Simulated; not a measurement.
The system is MnPt.

```
Pt Mn
1.0
     2.83000    0.00000    0.00000
     0.00000    2.83000    0.00000
     0.00000    0.00000    3.66000
Pt Mn
1 1
Direct
  0.50000 0.50000 0.50000
  0.00000 0.00000 0.00000
```

Base run:

* Program: an electronic-structure code
* Functional: PBEsol
* Potentials or basis: all-electron LAPW, scalar-relativistic
* Cutoff: 266 eV (chosen from the basis error)
* Basis error allowed: 0.001 eV/atom
* k mesh: 9 × 9 × 7
* Occupations: fermi-dirac, width 0.05 eV
* Spin: collinear spin, ferromagnetic start
* Starting moments: [0.0, 4.0] μB

Its results: pressure -4.1 GPa; net moment 4.14 μB per cell; site moments Pt +0.35; Mn +3.75 μB.

The run is repeated on the same cell with these changes: functional from PBEsol to LDA. What comes out?

Pressure -11.4 GPa; net moment 4.00 μB per cell; site moments Pt +0.34; Mn +3.62 μB.

LDA binds more tightly than PBEsol, so the same cell stands under less pressure.

Wall times with 2 atoms in the input: LDA band structure, 42 s; PBEsol band structure, 43 s. They ran on 2 threads of Arm Neoverse V1. The times give a sense of scale, and aren't a controlled comparison. The hosts were shared, and the program was a development build.
